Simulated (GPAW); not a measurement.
Crystal: SiO2.

```
CELL_PARAMETERS angstrom
3.97557 2.29530 2.61654
-3.97557 2.29530 2.61654
0.00000 -4.59060 2.61654
ATOMIC_POSITIONS crystal
Si 0.28433 0.50000 0.71567
Si 0.50000 0.71567 0.28433
Si 0.71567 0.28433 0.50000
O 0.33352 0.66648 0.00000
O 0.66648 0.00000 0.33352
O 0.00000 0.33352 0.66648
O 0.69051 0.50000 0.30949
O 0.50000 0.30949 0.69051
O 0.30949 0.69051 0.50000
```

The cell comes from a database or a generator and needn't be the stable form of this composition.

Base run:

| Quantity | Value |
| --- | --- |
| Program | GPAW 26.7.0 |
| Functional | BLYP |
| Potentials or basis | PAW data sets generated in the run's folder for this functional |
| Cutoff | 800 eV |
| Basis | pw |
| k mesh | 4 × 4 × 4 |
| Occupations | fermi-dirac, width 0.05 eV |
| Spin | no spin polarisation |

Its results: band gap on the k mesh 5.78 eV, direct; pressure 8.2 GPa; largest force 0.723 eV/Å.

Task: After a change of settings the same cell gave: band gap on the k mesh 5.95 eV, direct; pressure 8.7 GPa; largest force 0.861 eV/Å. Which change was it?
A. functional from BLYP to PBEsol
B. functional from BLYP to revPBE; potentials or basis from PAW data sets generated in the run's folder for this functional to the program's PAW data sets (release 1.2.1) made for this functional
C. functional from BLYP to LDA; potentials or basis from PAW data sets generated in the run's folder for this functional to the program's PAW data sets (release 1.2.1) made for this functional
D. functional from BLYP to PBE; potentials or basis from PAW data sets generated in the run's folder for this functional to GPAW PAW data sets (gpaw-data 1.2.1)

Result: B.

Timing: 9 timed runs behind this (inputs of 9 atoms) needed 63 s to 8.8 min of wall time each (median 73 s), on one thread of Arm Neoverse V2. Of these: BLYP single point, 66 s; LDA single point, 72 s; PBE single point, 73 s; revPBE single point, 73 s; PBEsol single point, 75 s. Each time covers all that its run computed. The hosts were shared with other jobs, which can slow a run.
